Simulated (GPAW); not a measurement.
Here is a GPAW 26.7.0 calculation.

run.py

```python
from ase import Atoms
from ase.calculators.mixing import SumCalculator
from ase.filters import FrechetCellFilter
from ase.io import write
from ase.optimize import BFGS
from dftd3.ase import DFTD3
from gpaw import GPAW, PW, setup_paths

setup_paths.insert(0, '.')

atoms = Atoms(['Pt', 'Ni'],
              cell=[[2.7099397941, 0.0, 0.0],
                    [0.0, 2.7099397941, 0.0],
                    [0.0, 0.0, 3.57832]],
              scaled_positions=[[0.0, 0.0, 0.0],
                                [0.5, 0.5, 0.5]],
              pbc=True)
atoms.set_initial_magnetic_moments([0.0, 1.0])

calc = GPAW(mode=PW(600),
            xc='PBEsol',
            kpts={'size': (7, 7, 5), 'gamma': True},
            occupations={'name': 'fermi-dirac', 'width': 0.05},
            nbands=29,
            convergence={'density': 1e-05, 'forces': 0.0001},
            maxiter=150,
            txt='gpaw.txt')
atoms.calc = SumCalculator([calc, DFTD3(method='pbesol', damping='d3zero')])
opt = BFGS(FrechetCellFilter(atoms), trajectory='relax.traj', logfile='-')
done = opt.run(fmax=0.02, steps=60)
calc.write('gs.gpw')
write('result.traj', atoms)
print('Converged:', done)
print('Cell:', atoms.cell.cellpar().round(4))
print('Volume:', round(atoms.get_volume(), 4))
print(atoms.get_scaled_positions().round(5))
```

Potentials or basis: PAW data sets generated in the run's folder for this functional, pw.

Command:

```sh
$ gpaw-setup -f PBEsol Ni Pt
$ OMP_NUM_THREADS=1 python run.py
```

**Question.** Predict the net moment.

**Answer.** 0.91 μB per cell.

**Question.** Estimate the dispersion energy per atom.

**Answer.** -0.538 eV.

**Question.** Predict the site moments.

**Answer.** Pt +0.32; Ni +0.63 μB.

Final structure:
```yaml
crystal:
  lattice:
    - [2.64395, 0.00000, 0.00000]
    - [0.00000, 2.64395, 0.00000]
    - [0.00000, 0.00000, 3.60120]
  atoms:
    - { symbol: Pt, position: [0.00000, 0.00000, 0.00000] }
    - { symbol: Ni, position: [0.50000, 0.50000, 0.50000] }
```

Caveat: each step starts from the last one's moments, so a moment once lost doesn't come back; the real-space grid changes only in steps as the cell moves. Spin-orbit coupling is left out, which matters for the levels of Pt.

The PBEsol+D3 cell relaxation behind this (2 atoms in its input) took 3.1 min of wall time on one thread of Intel Xeon Platinum 8375C (Ice Lake). The host was shared, so the time is rough.
